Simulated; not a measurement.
# NbRh at several levels of theory

One geometry, relaxed with PBE, and single points on it; plane waves with PAW potentials, scalar-relativistic unless the row names spin-orbit coupling. No spin polarisation. Meshes are on the primitive cell of 2 atoms. Gaps are the least over mesh and band path; pressure is positive in compression. Smearing is Gaussian, 0.10 eV.

```cif
data_structure
_symmetry_space_group_name_H-M 'P4/mmm'
_symmetry_Int_Tables_number 123
_cell_length_a 2.8630
_cell_length_b 2.8630
_cell_length_c 3.8736
_cell_angle_alpha 90.000
_cell_angle_beta 90.000
_cell_angle_gamma 90.000
_cell_volume 31.75
loop_
_atom_site_label
_atom_site_type_symbol
_atom_site_symmetry_multiplicity
_atom_site_Wyckoff_symbol
_atom_site_fract_x
_atom_site_fract_y
_atom_site_fract_z
_atom_site_occupancy
Nb1 Nb 1 a 0.00000 0.00000 0.00000 1
Rh1 Rh 1 d 0.50000 0.50000 0.50000 1
```

```
level cutoff (eV) k mesh gap (eV) pressure (GPa) rough cost with bands (core-min)
  PBE          420  14×14×12         0             0.0                               0.4
```

What do r2SCAN, PBE with spin-orbit coupling, PBEsol give on the same cell?

| level | cutoff (eV) | k mesh | gap (eV) | pressure (GPa) | rough cost with bands (core-min) |
| --- | --- | --- | --- | --- | --- |
| r2SCAN | 500 | 14×14×12 | 0 | -3.6 | 0.9 |
| PBE with spin-orbit coupling | 420 | 14×14×12 | 0 | 0.0 | 1.1 |
| PBEsol | 420 | 14×14×12 | 0 | -7.9 | 0.4 |

Hardware used for the timed runs behind this: one thread of Arm Neoverse V2. The hosts were shared, and the program was a development build.
